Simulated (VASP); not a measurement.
# HBr (Cmc2_1) in VASP: single point with PBE

Aim: the single point of HBr with PBE.

Everything below comes from runs of VASP 6.6.1. Logs are shortened: lines on timing, memory, paths and dates and some standing lists are left out, and cuts for length are marked.

### Step 1. The structure

The structure is orthorhombic, space group Cmc2_1 (No. 36). The conventional cell has a = 6.109 Å, b = 5.430 Å, c = 5.604 Å, α = 90.00°, β = 90.00°, γ = 90.00°. H (site symmetry m) is surrounded by 1 Br at 1.38 Å. Around Br (site symmetry m) lie 1 H at 1.38 Å.

### Step 2. Single point, PBE

File INCAR:

```
SYSTEM = HBr
ALGO = Normal ; EDIFF = 1E-6
ENCUT = 520 ; GGA = PE
ISIF = 2 ; ISMEAR = -1
LASPH = .True. ; LCHARG = .False.
LREAL = .False. ; LWAVE = .False.
NBANDS = 16 ; NELM = 100
PREC = Accurate ; SIGMA = 0.1
```

File KPOINTS:

```
k-points
0
Gamma
  6 5 6
  0 0 0
```

File POSCAR:

```
HBr
1.0
   -2.7152057400      0.0000000000      3.0546064600
    0.0000000000     -5.6041048000      0.0000000000
    2.7152057400      0.0000000000      3.0546064600
H Br
2 2
Direct
    0.9250000000      0.8210000000      0.0750000000
    0.0750000000      0.3210000000      0.9250000000
    0.7500000000      0.0000000000      0.2500000000
    0.2500000000      0.5000000000      0.7500000000
```

Potentials or basis: VASP PAW PBE potentials, release 64 (H, Br).

Launch:

```console
cat potpaw_PBE.64/H/POTCAR potpaw_PBE.64/Br/POTCAR > POTCAR
mpirun -np 1 vasp_std > vasp.out
```

OUTCAR:

```text
SYSTEM = HBr
   EDIFF = 1E-6
   ENCUT = 520
   GGA = PE
   ISIF = 2
   ISMEAR = -1
   LASPH = .True.
   LREAL = .False.
   NELM = 100
   PREC = Accurate

 ion  position               nearest neighbor table
   1  0.925  0.821  0.075-   3 1.38
   2  0.075  0.321  0.925-   4 1.38
   3  0.750  0.000  0.250-   1 1.38
   4  0.250  0.500  0.750-   2 1.38

  LATTYP: Found a base centered orthorhombic cell.
 ALAT       =     5.4304114800
 B/A-ratio  =     1.1250000009
 C/A-ratio  =     1.0319852963

  Lattice vectors:

 A1 = (   2.7152057400,   0.0000000000,  -3.0546064600)
 A2 = (   2.7152057400,   0.0000000000,   3.0546064600)
 A3 = (   0.0000000000,  -5.6041048000,   0.0000000000)

Analysis of symmetry for initial positions (statically):
=====================================================================
 Subroutine PRICEL returns:
 Original cell was already a primitive cell.

 Routine SETGRP: Setting up the symmetry group for a
 base centered orthorhombic supercell.

 Subroutine GETGRP returns: Found  4 space group operations
 (whereof  2 operations were pure point group operations)
 out of a pool of  8 trial point group operations.

The static configuration has the point symmetry C_1h.
 The point group associated with its full space group is C_2v.

Analysis of symmetry for dynamics (positions and initial velocities):
=====================================================================
 Subroutine PRICEL returns:
 Original cell was already a primitive cell.

 Routine SETGRP: Setting up the symmetry group for a
 base centered orthorhombic supercell.

 Subroutine GETGRP returns: Found  4 space group operations
 (whereof  2 operations were pure point group operations)
 out of a pool of  8 trial point group operations.

The dynamic configuration has the point symmetry C_1h.
 The point group associated with its full space group is C_2v.

 Subroutine INISYM returns: Found  4 space group operations
 (whereof  2 operations are pure point group operations),
 and found     1 'primitive' translations

----------------------------------------------------------------------------------------

                                     Primitive cell

  volume of cell :      92.9596

  direct lattice vectors                    reciprocal lattice vectors
    -2.715205740  0.000000000  3.054606460    -0.184148108  0.000000000  0.163687207
     0.000000000 -5.604104800  0.000000000     0.000000000 -0.178440632  0.000000000
     2.715205740  0.000000000  3.054606460     0.184148108  0.000000000  0.163687207
[... 91 lines left out ...]
   NSW    =      0    number of steps for IOM
   IBRION =     -1    ionic relax: 0-MD 1-quasi-New 2-CG
   NFREE  =      0    steps in history (QN), initial steepest desc. (CG)
   ISIF   =      2    stress and relaxation
   ISYM   =      2    0-nonsym 1-usesym 2-fastsym
   POTIM  = 0.5000    time-step for ionic-motion
   TEBEG  =    0.0;   TEEND  =   0.0 temperature during run
   PSTRESS=    0.0 pullay stress
   NELECT =      16.0000    total number of electrons
   NUPDOWN=      -1.0000    fix difference up-down
   EMIN   =  10.00;   EMAX   =-10.00  energy-range for DOS
   EFERMI =   0.00;   METHOD = LEGACY
   ISMEAR =    -1;   SIGMA  =   0.10  broadening in eV -4-tet -1-fermi 0-gaus
   EFERMI_NEDOS =   21; number of points for ismear=-14 and -15
   IALGO  =     38    algorithm
   IMIX   =      4    mixing-type and parameters
     AMIX     =   0.40;   BMIX     =  1.00
     AMIX_MAG =   1.60;   BMIX_MAG =  1.00
  volume/ion in A,a.u.               =      23.24       156.83
  Fermi-wavevector in a.u.,A,eV,Ry     =   0.910647  1.720873 11.283012  0.829278
  Thomas-Fermi vector in A             =   2.034834
   LORBIT       =      0    0 simple, 1 ext, 2 COOP (PROOUT), +10 PAW based schemes
   GGA     = PE    functional components
   LHFCALC =     F    Hartree Fock is set to
   AEXX    =    0.0000 exact exchange contribution
   IVDW    =     0    specifies the selected vdW correction
   LEPSILON=     F    determine dielectric tensor
   LRPA    =     F    only Hartree local field effects (RPA)
 non-spin polarized calculation
  energy-cutoff  :      520.00
  volume of cell :       92.96
 maximum number of plane-waves:      2524
   NGX = 15   NGY = 21   NGZ = 15

 number of electron      15.9999995 magnetization

 Free energy of the ion-electron system (eV)
  ---------------------------------------------------
  ext. energy  EPLUGINS =         0.00000000
  ---------------------------------------------------
  free energy    TOTEN  =       -10.88099248 eV

  energy without entropy =      -10.88099248  energy(sigma->0) =      -10.88099248

 E-fermi :   0.2126     XC(G=0):  -7.1159

 val. band max:       -1.9620996483   @ k =   0.0000   0.0000   0.0000
 cond. band min:       2.8184504894   @ k =   0.0000   0.0000   0.0000
 fundamental gap:      4.7805501377
 Fermi energy:         0.2125701860

 k-point     1 :       0.0000    0.0000    0.0000
  band No.  band energies     occupation
      1     -16.2956      2.00000
      2     -15.7419      2.00000
      3      -6.8826      2.00000
      4      -6.0988      2.00000
      5      -2.6170      2.00000
      6      -2.4803      2.00000
[... 433 lines left out ...]
      3      -6.6028      2.00000
      4      -6.4647      2.00000
      5      -3.2974      2.00000
      6      -3.1104      2.00000
[... 8 lines left out ...]
     15       8.9017      0.00000
     16       9.2530      0.00000

 [... further k-points ...]

------------------------ aborting loop because EDIFF is reached ----------------------------------------

  FORCE on cell =-STRESS in cart. coord.  units (eV):
  Direction    XX          YY          ZZ          XY          YZ          ZX
  --------------------------------------------------------------------------------------
  -------------------------------------------------------------------------------------
  Total        2.7733964      2.9871436      0.6047912      0.0000000      0.0000000      0.0000000
  in kB       47.8000414     51.4840180     10.4236976      0.0000000      0.0000000      0.0000000
  external PRESSURE =      36.5692523 kB  Pullay stress =       0.0000000 kB

 VOLUME and BASIS-vectors are now :
 -----------------------------------------------------------------------------
  energy-cutoff  :      520.00
  volume of cell :       92.96
      direct lattice vectors                 reciprocal lattice vectors
    -2.715205740  0.000000000  3.054606460    -0.184148108  0.000000000  0.163687207
     0.000000000 -5.604104800  0.000000000     0.000000000 -0.178440632  0.000000000
     2.715205740  0.000000000  3.054606460     0.184148108  0.000000000  0.163687207

 POSITION                                       TOTAL-FORCE (eV/Angst)
 -----------------------------------------------------------------------------------
     -2.30792     -4.60097      3.05461        -1.234076      1.287973      0.000000
      2.30792     -1.79892      3.05461         1.234076      1.287973      0.000000
     -1.35760      0.00000      3.05461         1.235452     -1.287973      0.000000
      1.35760     -2.80205      3.05461        -1.235452     -1.287973      0.000000
 -----------------------------------------------------------------------------------
    total drift:                               -0.000000      0.000334     -0.000000

  FREE ENERGIE OF THE ION-ELECTRON SYSTEM (eV)
  ---------------------------------------------------
  free  energy   TOTEN  =       -10.8809924773 eV

  energy  without entropy=      -10.8809924772  energy(sigma->0) =      -10.88099248
```

OSZICAR:

```text
N       E                     dE             d eps       ncg     rms          rms(c)
DAV:   1     0.832161517025E+02    0.83216E+02   -0.62239E+03  1248   0.810E+02
DAV:   2    -0.434981918384E+01   -0.87566E+02   -0.81370E+02  1824   0.150E+02
DAV:   3    -0.109972089045E+02   -0.66474E+01   -0.66287E+01  1584   0.462E+01
DAV:   4    -0.110528913872E+02   -0.55682E-01   -0.55678E-01  1592   0.513E+00
DAV:   5    -0.110533286278E+02   -0.43724E-03   -0.43724E-03  1608   0.458E-01    0.972E+00
DAV:   6    -0.109156062131E+02    0.13772E+00   -0.98330E-02  1312   0.187E+00    0.519E+00
DAV:   7    -0.108793965694E+02    0.36210E-01   -0.12013E-01  1368   0.209E+00    0.679E-01
DAV:   8    -0.108807300805E+02   -0.13335E-02   -0.91961E-03  1488   0.626E-01    0.246E-01
DAV:   9    -0.108809137506E+02   -0.18367E-03   -0.46420E-04  1592   0.137E-01    0.580E-02
DAV:  10    -0.108809709669E+02   -0.57216E-04   -0.12709E-04  1280   0.756E-02    0.126E-02
DAV:  11    -0.108809897443E+02   -0.18777E-04   -0.17019E-05  1464   0.292E-02    0.166E-02
DAV:  12    -0.108809920736E+02   -0.23293E-05   -0.19260E-06  1296   0.967E-03    0.373E-03
DAV:  13    -0.108809924773E+02   -0.40365E-06   -0.65439E-07  1096   0.525E-03
   1 F= -.10880992E+02 E0= -.10880992E+02  d E =-.912126E-10
```

Run time: 17 s. Hardware: 1 thread of Intel Xeon 6975P-C (Granite Rapids), shared host; peak memory 0.21 GiB.

Results:

| Property | Result |
| --- | --- |
| Free energy | -10.8810 eV |
| Pressure | 3.7 GPa |
| Largest force | 1.785 eV/Å |
| Band gap on the k mesh | 4.78 eV, direct |

Forces in eV/Å, atoms in the order of the input:
```
H   -1.234  1.288  0.000
H    1.234  1.288  0.000
Br   1.235 -1.288  0.000
Br  -1.235 -1.288  0.000
```

Stress tensor (GPa, compression positive):
```
4.78 0.00 0.00
0.00 5.15 0.00
0.00 0.00 1.04
```

Caveat: an odd mesh through Γ misses points on the zone boundary, where band edges often lie; forces of over 1 eV/Å show positions far from the minimum, so gaps and moduli don't describe the material at rest.
